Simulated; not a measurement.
## Epitaxial strain in YOF: moduli and critical thickness

Method: DFT PBEsol, scalar-relativistic, plane waves, PAW. (420 eV cutoff, 6×6×4 k-mesh, Gaussian smearing of 0.02 eV, no spin polarisation)

Starting point, cell and atoms relaxed:

```yaml
crystal:
  lattice:
    - [3.81087, 0.00000, 0.00000]
    - [0.00000, 3.81087, 0.00000]
    - [0.00000, 0.00000, 5.42144]
  atoms:
    - { symbol: Y, position: [0.50000, 0.00000, 0.71136] }
    - { symbol: Y, position: [0.00000, 0.50000, 0.28864] }
    - { symbol: O, position: [0.00000, 0.00000, 0.50000] }
    - { symbol: O, position: [0.50000, 0.50000, 0.50000] }
    - { symbol: F, position: [0.50000, 0.50000, 0.00000] }
    - { symbol: F, position: [0.00000, 0.00000, 0.00000] }
```

The a-b plane is strained alike in both directions, as on a substrate, while c and the atoms relax within the symmetry that the strain leaves. Stress is positive in compression; energies are free energies at the smearing used, per atom.

```tsv
strain (%)	c (Å)	σ in plane (GPa)	ΔE (meV/atom)
-3.0	5.5124	10.42	24.61
-2.0	5.4805	6.75	10.73
-1.0	5.4502	3.27	2.61
+0.0	5.4214	-0.01	0.00
+1.0	5.3945	-3.09	2.54
+2.0	5.3692	-6.00	10.12
+3.0	5.3453	-8.73	22.33
```

Problem. Get the biaxial modulus twice, from the stresses and from the energies of the innermost pair.

Solution. From stress: M = −Δσ/Δε = (3.27 − (-3.09)) / 0.020 = 318 GPa. Two in-plane directions each store σε/2, so the energy density is Mε²: M = (mean ΔE)/(V ε²) = 2.58 meV / (13.122 Å³ × 0.010²) × 0.16022 GPa Å³/meV = 314 GPa. The two agree.

Problem. How well does Mε², with M from the stresses, predict the outermost points?

Solution. 23.5 meV predicted against 24.6 computed at -3.0 %; 23.5 meV predicted against 22.3 computed at +3.0 %. The departures hold terms beyond second order and the noise of the energies.

Problem. How does c respond, and up to what thickness can a film with 1 % or 2 % misfit stay coherent on a thick substrate?

Solution. c answers with ε_c = −0.51 ε. In an isotropic solid that ratio is 2ν/(1 − ν), so ν = r/(2 + r) = 0.20. A film of thickness h stores Mε²h per area, 31.8 mJ/m² per nm at 1 %. The Matthews–Blakeslee balance for pure edge misfit dislocations, h = b/(8πf(1 + ν)) × (ln(h/b) + 1), with b taken as the in-plane vector a = 3.81 Å, solved by iteration, gives 4.3 nm at f = 1 % and 1.5 nm at 2 %. This is an isotropic estimate in which the moduli cancel; the real Burgers vector, glide system, anisotropy and slow kinetics can shift it by a factor of a few, mostly upward.

Cost: 14 of the runs behind this (inputs of 6 atoms) took 5.8 to 28 s of wall time each (median 18 s), on one thread of Intel Xeon at 2.7 GHz. Of these: PBEsol single point, 5.8 s; PBEsol cell relaxation (6 runs), 22 to 28 s each. Launch command: `dft run input.yaml --threads 1 --pin off --max-ram 2560MiB --backend cpu --events-out ev --progress --plain --runs-dir out`. This isn't a like-for-like benchmark. The hosts were shared with other jobs. The program was a development build.
